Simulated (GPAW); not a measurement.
## PbO (Litharge): single point with PBE

Crystal: PbO (Litharge).

```
Pb O
1.0
     3.99000    0.00000    0.00000
     0.00000    3.99000    0.00000
     0.00000    0.00000    5.01000
Pb O
2 2
Cartesian
  1.9950 0.0000 3.8076
  0.0000 1.9950 1.2024
  1.9950 1.9950 0.0000
  0.0000 0.0000 0.0000
```

| Property | Result |
| --- | --- |
| Program | GPAW 26.7.0 |
| Task | single point |
| Functional | PBE |
| Potentials or basis | GPAW PAW data sets (gpaw-data 1.2.1) |
| Cutoff | 600 eV |
| Basis | pw |
| k mesh | 6 × 6 × 5 |
| Occupations | fermi-dirac, width 0.05 eV |
| Spin | no spin polarisation |
| Maxiter | 120 |
| Convergence | default |

```
Pressure               : 0.0 GPa
Largest force          : 0.081 eV/Å
Band gap on the k mesh : 1.13 eV, indirect (least direct gap 2.14 eV)
```

Forces in eV/Å, atoms in the order of the input:
```
Pb   0.000  0.000  0.081
Pb   0.000  0.000 -0.081
O    0.000  0.000  0.000
O    0.000  0.000  0.000
```

Stress tensor (GPa, compression positive):
```
 0.28  0.00  0.00
 0.00  0.28  0.00
 0.00  0.00 -0.53
```

Levels at points of the mesh, in eV from the valence-band top:
| k point | band 17 | band 18 | band 19 | band 20 | band 21 | band 22 | band 23 | band 24 |
| --- | --- | --- | --- | --- | --- | --- | --- | --- |
| (0.00, 0.00, 0.00) | -1.69 | -1.62 | -1.62 | 0.00 | 2.39 | 5.52 | 5.52 | 5.55 |
| (0.50, 0.00, 0.00) | -2.95 | -2.95 | -1.67 | -1.67 | 3.38 | 3.38 | 6.57 | 6.57 |
| (0.50, 0.50, 0.00) | -1.66 | -1.66 | -1.01 | -1.01 | 1.13 | 1.13 | 5.25 | 5.25 |

Run time: 55 s on 1 thread of Arm Neoverse V2 (shared host), peak memory 0.2 GiB.

Caveat: the cutoff is short for stress and forces, so pressures can be off by a GPa or more; spin-orbit coupling is left out, which as a rule narrows the gap of such compounds by several tenths of an eV; an odd mesh through Γ misses points on the zone boundary, where band edges often lie. PBE gaps usually lie below the measured ones, often by a third to a half.
